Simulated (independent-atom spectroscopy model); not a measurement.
# AgSbO₃: electron backscattering and penetration

Material: AgSbO₃, density 6.787 g/cm³ (from a DFT-relaxed cell). Simulated by single-scattering Monte Carlo in a thick homogeneous target (6000 tracks per energy, so values carry statistical noise): Dirac partial-wave elastic cross sections of free atoms and continuous slowing down by the Joy-Luo formula, without straggling or secondary electrons. Tracks are followed down to 3 % of the beam energy or 100 eV, whichever is larger.

Input settings:

```yaml
task: "sem"
elements: ["Ag", "Sb", "O"]
counts: [1, 1, 3]
density: 6.787   # g/cm^3
beam_energy: [2, 15, 20]   # keV
tilt: 30   # deg
```

Beam tilt 30° from the normal.

```
beam (keV)  backscatter coefficient  mean exit energy / beam energy  depth holding 99 % of tracks (nm)  median deposition depth (nm)  radius holding 90 % of exits (nm)
         2                     0.35                            0.70                                 39                            11                                 19
        15                     0.38                            0.72                                840                           240                                470
        20                     0.39                            0.74                               1300                           390                                770
```

Run: 1.2 s of CPU time on 1 thread of Intel(R) Xeon(R) Processor @ 2.60GHz (shared host), peak memory 0.87 GiB.
